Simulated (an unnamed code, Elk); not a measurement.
BiF3: Kohn–Sham core eigenvalues

```yaml
crystal:
  lattice:
    - [0.00000, 2.89265, 2.89265]
    - [2.89265, 0.00000, 2.89265]
    - [2.89265, 2.89265, 0.00000]
  atoms:
    - { symbol: Bi, position: [0.00000, 0.00000, 0.00000] }
    - { symbol: F, position: [0.50000, 0.50000, 0.50000] }
    - { symbol: F, position: [0.25000, 0.25000, 0.25000] }
    - { symbol: F, position: [0.75000, 0.75000, 0.75000] }
```

Atom numbers follow the list: Bi1, F2, F3, F4.

Structure: COD 7202529, as refined from experiment and not relaxed.

Level of theory: DFT, PBE, all-electron APW+lo, Dirac cores, scalar-relativistic bands (Elk 11.2.3 with local patches).

Settings: a Γ-centred 8×8×8 k mesh, Fermi–Dirac smearing of 0.0136 eV, R·Kmax = 8 on the mean sphere radius, lmax = 10, no spin polarisation; the unnamed code's LAPW agrees with Elk's plain run of this crystal within 0.15 eV in the gap (where the two part, Elk's levels and gaps are left out).

Levels are Kohn–Sham eigenvalues in eV below the valence-band top. Cores are solved by the Dirac equation on point nuclei, without Breit or QED terms; the bands are scalar-relativistic. These are initial-state values: measured binding energies are usually larger (except deep s levels of the heaviest atoms), while splittings and shifts carry over better.

Bi1 (sphere radius 2.54 bohr, 80.07 e inside): 1s 90517.9, 2s 16244.4, 2p1/2 15604.6, 2p3/2 13284.4, 3s 3916.7, 3p1/2 3628.2, 3p3/2 3108.7, 3d3/2 2637.1, 3d5/2 2527.0, 4s 894.92, 4p1/2 769.55, 4p3/2 641.52, 4d3/2 437.96, 4d5/2 414.07, 4f5/2 149.94, 4f7/2 144.45, 5s 152.05, 5p1/2 108.63, 5p3/2 83.99
F2 (sphere radius 1.81 bohr, 8.67 e inside): 1s 651.04
F3 (sphere radius 1.81 bohr, 8.69 e inside): 1s 652.94

Wall-clock with 4 atoms in the input: unnamed code, 31 s, on one thread (processor not recorded). Time covers all that its run computed. The unnamed code was a development build.
